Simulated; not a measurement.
**Ni under changes of volume**

One of the cells (10.597 Å³/atom); the others are scaled copies at fixed shape and fractional positions:

```
CELL_PARAMETERS angstrom
-1.38372 1.38372 1.38372
1.38372 -1.38372 1.38372
1.38372 1.38372 -1.38372
ATOMIC_POSITIONS crystal
Ni 0.00000 0.00000 0.00000
```

This isn't the form of Ni at room conditions, which is fcc.

- Program: an electronic-structure code
- Functional: r2SCAN
- Potentials or basis: all-electron LAPW, scalar-relativistic
- Cutoff: 339 eV (chosen from the basis error)
- Basis error allowed: 0.001 eV/atom
- k mesh: 13 × 13 × 13
- Occupations: fermi-dirac, width 0.05 eV
- Spin: collinear spin, ferromagnetic start
- Starting moments: [1.0] μB

```tsv
volume (Å³/atom)	energy over the lowest point (meV/atom)	pressure (GPa)	moment (μB per cell)
9.962	?	?	?
10.174	11.39	9.3	0.65
10.385	2.49	4.2	0.65
10.597	0.00	-0.3	0.65
10.809	3.22	-4.4	0.65
11.021	11.54	-8.0	0.66
11.233	24.35	-11.2	0.66
```

Problem. What does the run at 9.962 Å³/atom give?

Solution. Energy over the lowest point 27.43 meV/atom; pressure 15.1 GPa; moment 0.64 μB per cell.

Worked out: A Birch-Murnaghan fit of order 3 (a polynomial in V^(-2/3)) to the other rows has its minimum at 10.58 Å³/atom with B0 = V·E''(V) = 218 GPa and B' = 5.0. It gives 27.60 meV/atom at 9.962 Å³/atom, against the run's 27.43, and -dE/dV = 15.2 GPa, against 15.1. A straight line through the other rows of the moment, of slope 0.0108 μB per Å³/atom, extrapolates to 0.65 μB, against the run's 0.64.

Energies are extrapolated to zero smearing.

Run times: 7 timed runs behind this (r2SCAN single point) took 14 to 15 s of wall time each (median 15 s), on 2 threads of Arm Neoverse V2. Launch command: `dft run input.yaml --threads 2 --pin off --max-ram 6144MiB --backend cpu --events-out ev --progress --plain --runs-dir out`. The hosts were shared, and the program was a development build.
